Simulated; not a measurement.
TlI (started from an entry of an open crystallographic database) at its r2SCAN+rVV10 geometry, run in a plane-wave code at 4 levels of theory. Calculated for a static, non-magnetic cell.

The LDA input:
```yaml
crystal:
  lattice:
    - [2.287204868, -6.421116461, 0.0]
    - [2.287204868, 6.421116461, 0.0]
    - [0.0, 0.0, 5.2016233069]
  atoms:
    - { symbol: Tl, position: [0.6039909617, 0.3960090383, 0.25] }
    - { symbol: Tl, position: [0.3960090383, 0.6039909617, 0.75] }
    - { symbol: I, position: [0.8624955847, 0.1375044153, 0.25] }
    - { symbol: I, position: [0.1375044153, 0.8624955847, 0.75] }
kpoints:
  mp_grid: { grid: [6, 6, 6] }
  band_path:
    path:
      - [0.0, 0.0, 0.0]
      - [-0.5, 0.5, 0.0]
      - [-0.2817196983, 0.7182803017, 0.0]
      - [0.2817196983, 0.2817196983, 0.0]
      - [0.0, 0.0, 0.5]
      - [0.2817196983, 0.2817196983, 0.5]
      - [-0.2817196983, 0.7182803017, 0.5]
      - [-0.5, 0.5, 0.5]
      - [0.0, 0.5, 0.0]
      - [-0.5, -0.5, 0.403646]
      - [-0.5, -0.5, 0.382812]
      - [-0.5, 0.5, 0.4]
    npoints: 1
hamiltonian:
  xc: lda
scf:
  occupations: { method: fixed }
  n_extra_bands: 5
output:
  forces: true
  stress: true
  eigenvalues: true
  write_density: true
  write_potential: true
  elf: true
  volumetric_format: npy
```

Main results, then, where recorded, the levels near the gap in eV from the Fermi energy (columns number the bands from 0), one row a point of the path (Γ, Y, C₀, Σ₀, Z, A₀, E₀, T, S, T–Y (0.19), T–Y (0.23), T–Y (0.20)):
```
Crystal: 4 atoms, lattice volume = 152.786 Å³
Symmetry: 8 space group operations
Space group: Cmcm (ITA 63)
```
```
Basis set: ecut = 420 eV, 3019 PW (Γ)
Bands: 35, of which v1, the nominal top of the filled ones, is band 30 counted from 1 (29 counted from 0)
k-points: 52 of 216
Free energy (F): -37007.034430 eV
Fermi energy:    5.418387 eV
--- Forces (eV/Å), atoms counted from 1 ---
  atom   1  Tl      0.00000    -0.07013      0.00000
  atom   2  Tl      0.00000      0.07013      0.00000
  atom   3  I       0.00000    -0.02068      0.00000
  atom   4  I       0.00000      0.02068      0.00000
--- Stress (GPa, compression-positive) ---
       -1.722487       0.000000       0.000000
        0.000000      -1.852477       0.000000
        0.000000       0.000000      -2.073387
  P = ⅓ Tr σ = -1.8828 GPa (-18.828 kbar)
```
```tsv
band_26	band_27	band_28	band_29	band_30	band_31	band_32
-1.118	-1.056	-1.039	-0.644	4.545	4.712	4.928
-1.538	-0.706	-0.633	-0.298	2.513	4.160	4.317
-0.988	-0.844	-0.558	-0.291	2.319	2.343	2.506
-0.988	-0.844	-0.558	-0.291	2.319	2.343	2.506
-0.712	-0.712	0.000	0.000	2.859	2.859	3.856
-1.640	-1.640	-0.839	-0.839	3.462	3.462	5.256
-1.640	-1.640	-0.839	-0.839	3.462	3.462	5.256
-0.622	-0.622	-0.082	-0.082	2.225	2.225	4.312
-1.100	-0.880	-0.783	-0.239	2.367	2.506	2.579
-0.661	-0.640	-0.239	0.072	1.940	2.561	4.313
-0.656	-0.643	-0.252	0.065	1.929	2.608	4.342
-0.658	-0.643	-0.241	0.073	1.937	2.570	4.318
```

LDA gives an indirect gap of 1.856 eV, from T–Y (0.20 of the way from T) to T–Y (0.23 of the way from T); the least direct gap is 1.864 eV at T–Y (0.20 of the way from T). Least and direct gap differ so little that the kind isn't settled.

PBE+SOC. Against the first input these blocks differ (the band path and keys that only write files left aside):
```yaml
hamiltonian:
  xc: pbe
scf:
  occupations: { method: fixed }
  n_extra_bands: 10
magnetization:
  noncollinear: true
  spin_orbit: true
```

```
Basis set: ecut = 420 eV, 3019 PW (Γ)
Bands: 70, of which v1, the nominal top of the filled ones, is band 60 counted from 1 (59 counted from 0)
k-points: 52 of 216
Free energy (F): -37994.162314 eV
Fermi energy:    5.885890 eV
--- Forces (eV/Å), atoms counted from 1 ---
  atom   1  Tl      0.00000    -0.04332      0.00000
  atom   2  Tl      0.00000      0.04332      0.00000
  atom   3  I       0.00000    -0.01846      0.00000
  atom   4  I       0.00000      0.01846      0.00000
--- Stress (GPa, compression-positive) ---
        1.225415       0.000000       0.000000
        0.000000       1.219632       0.000000
        0.000000       0.000000       1.116153
  P = ⅓ Tr σ = 1.1871 GPa (11.871 kbar)
```
```tsv
band_52	band_53	band_54	band_55	band_56	band_57	band_58	band_59	band_60	band_61	band_62	band_63	band_64	band_65
-1.832	-1.832	-1.228	-1.228	-0.896	-0.896	-0.596	-0.596	4.029	4.029	4.168	4.168	4.783	4.783
-1.491	-1.491	-0.861	-0.861	-0.794	-0.794	-0.278	-0.278	2.261	2.261	4.045	4.045	4.094	4.094
-1.260	-1.260	-0.833	-0.833	-0.609	-0.609	-0.275	-0.275	1.637	1.637	2.457	2.457	2.761	2.761
-1.260	-1.260	-0.833	-0.833	-0.609	-0.609	-0.275	-0.275	1.637	1.637	2.457	2.457	2.761	2.761
-0.946	-0.946	-0.946	-0.946	-0.039	-0.039	-0.039	-0.039	2.586	2.586	2.586	2.586	3.848	3.848
-1.905	-1.905	-1.847	-1.847	-0.955	-0.955	-0.878	-0.878	3.050	3.050	3.504	3.504	4.886	4.886
-1.905	-1.905	-1.847	-1.847	-0.955	-0.955	-0.878	-0.878	3.050	3.050	3.504	3.504	4.886	4.886
-0.567	-0.567	-0.567	-0.567	-0.089	-0.089	-0.089	-0.089	2.045	2.045	2.045	2.045	4.014	4.014
-1.274	-1.274	-0.906	-0.906	-0.794	-0.794	-0.260	-0.260	1.835	1.835	2.404	2.404	2.776	2.776
-0.717	-0.717	-0.580	-0.580	-0.252	-0.252	0.082	0.082	1.758	1.758	2.389	2.389	4.026	4.026
-0.766	-0.766	-0.603	-0.603	-0.261	-0.261	0.080	0.080	1.741	1.741	2.445	2.445	4.057	4.057
-0.725	-0.725	-0.584	-0.584	-0.254	-0.254	0.083	0.083	1.753	1.753	2.400	2.400	4.030	4.030
```

The PBE+SOC gap is indirect, 1.55 eV (T–Y (0.20 of the way from T) to C₀), below the direct gap of 1.66 eV at T–Y (0.23 of the way from T). With the atoms held, the mean pressure is +1.19 GPa (compression positive).

Question: Another run on the same cell gave
```
Basis set: ecut = 500 eV, 3937 PW (Γ)
Bands: 35, of which v1, the nominal top of the filled ones, is band 30 counted from 1 (29 counted from 0)
k-points: 52 of 216
Free energy (F): -37976.215871 eV
Fermi energy:    5.492887 eV
--- Forces (eV/Å), atoms counted from 1 ---
  atom   1  Tl      0.00000    -0.01040      0.00000
  atom   2  Tl      0.00000      0.01040      0.00000
  atom   3  I       0.00000    -0.00370      0.00000
  atom   4  I       0.00000      0.00370      0.00000
--- Stress (GPa, compression-positive) ---
        0.907249       0.000000       0.000000
        0.000000       0.880588       0.000000
        0.000000       0.000000       0.842185
  P = ⅓ Tr σ = 0.8767 GPa (8.767 kbar)
```
```tsv
band_26	band_27	band_28	band_29	band_30	band_31	band_32
-1.196	-1.129	-1.099	-0.698	5.078	5.249	5.469
-1.595	-0.733	-0.718	-0.318	3.029	4.674	4.942
-1.074	-0.913	-0.554	-0.272	2.820	2.914	3.002
-1.074	-0.913	-0.554	-0.272	2.820	2.914	3.002
-0.803	-0.803	0.000	0.000	3.417	3.417	4.377
-1.649	-1.649	-0.896	-0.896	3.975	3.975	5.809
-1.649	-1.649	-0.896	-0.896	3.975	3.975	5.809
-0.705	-0.705	-0.023	-0.023	2.806	2.806	4.844
-1.138	-0.970	-0.771	-0.230	2.866	2.994	3.135
-0.751	-0.722	-0.200	0.099	2.554	3.114	4.851
-0.737	-0.734	-0.224	0.087	2.544	3.157	4.881
-0.748	-0.724	-0.205	0.098	2.551	3.122	4.855
```
Which level of theory and mesh gave it?

Answer: It is r2SCAN, on 6×6×6; the blocks that differ from the first input, but for the band path:
```yaml
hamiltonian:
  xc: r2scan
```
With r2SCAN the valence top lies at T–Y (0.19 of the way from T) and the conduction bottom at T–Y (0.23 of the way from T), 2.445 eV higher; the smallest vertical gap, at T–Y (0.20 of the way from T), is 2.453 eV. Least and direct gap differ so little that the kind isn't settled. At this geometry r2SCAN finds +0.88 GPa, compression counted positive: its own equilibrium volume is larger.

Question: Another run on the same cell gave
```
Basis set: ecut = 420 eV, 3019 PW (Γ)
Bands: 35, of which v1, the nominal top of the filled ones, is band 30 counted from 1 (29 counted from 0)
k-points: 21 of 64
hybrid outer 1: dexx = +1.091e-2 eV, tail = 2.58e-5 eV
hybrid outer 2: dexx = +5.131e-7 eV, tail = 1.03e-8 eV, Δε = 3.14e-3 eV, ΔF = 1.99e-3 eV/Å
Free energy (F): -37933.143461 eV
Fermi energy:    5.296214 eV
--- Forces (eV/Å), atoms counted from 1 ---
  atom   1  Tl      0.00000    -0.04591      0.00000
  atom   2  Tl      0.00000      0.04591      0.00000
  atom   3  I       0.00000    -0.01131      0.00000
  atom   4  I       0.00000      0.01131      0.00000
--- Stress (GPa, compression-positive) ---
        1.166585       0.000000       0.000000
        0.000000       1.130243       0.000000
        0.000000       0.000000       1.090227
  P = ⅓ Tr σ = 1.1290 GPa (11.290 kbar)
```
```tsv
band_26	band_27	band_28	band_29	band_30	band_31	band_32
-1.368	-1.290	-1.268	-0.818	5.439	5.627	5.885
-1.797	-0.856	-0.804	-0.372	3.322	5.048	5.239
-1.236	-1.064	-0.571	-0.290	3.089	3.179	3.316
-1.236	-1.064	-0.571	-0.290	3.089	3.179	3.316
-0.958	-0.958	-0.008	-0.008	3.688	3.688	4.724
-1.820	-1.820	-1.020	-1.020	4.292	4.292	6.215
-1.820	-1.820	-1.020	-1.020	4.292	4.292	6.215
-0.843	-0.843	0.000	0.000	3.042	3.042	5.220
-1.296	-1.125	-0.806	-0.247	3.136	3.309	3.415
-0.899	-0.857	-0.205	0.133	2.769	3.380	5.229
-0.879	-0.873	-0.235	0.120	2.757	3.428	5.261
-0.895	-0.860	-0.210	0.132	2.765	3.389	5.233
```
Which level of theory and mesh gave it?

Answer: It is HSE06, judged by the exchange loop and the size of the gap (a near hybrid could fit too), on 4×4×4; the blocks that differ from the first input, but for the band path:
```yaml
kpoints:
  mp_grid: { grid: [4, 4, 4] }
hamiltonian:
  xc: hse06
```
HSE06 gives an indirect gap of 2.62 eV, from T–Y (0.19 of the way from T) to T–Y (0.23 of the way from T); the least direct gap is 2.63 eV at T–Y (0.20 of the way from T). Least and direct gap differ so little that the kind isn't settled. With the atoms held, the mean pressure is +1.1 GPa (compression positive). (The program warns that its thresholds are loose for a hybrid's stress.)

The hybrids run on coarser meshes, which limits their stresses and small splittings of levels.

Totals of different functionals, or with and without spin-orbit coupling, can't be compared.

Only the levels marked +SOC include spin-orbit coupling.

The meshes of the hybrids are coarse, so their gaps aren't converged to the digits shown.

Cost: 7 timed runs behind this (inputs of 4 atoms) took 7.6 s to 7.9 min of wall time each (median 16 s), on 2 threads of Intel Xeon Platinum 8375C (Ice Lake). For example: LDA single point, 7.6 s; PBE band structure, 12 s; r2SCAN single point, 14 s; r2SCAN+rVV10 relaxation, 63 s; HSE06 single point, 7.9 min. Launch command: `dft run input.yaml --threads 2 --pin off --max-ram 2211MiB --backend cpu --events-out ev --progress --plain --runs-dir out`. This isn't a like-for-like benchmark. The hosts were shared, so the times are rough. The program was a development build.
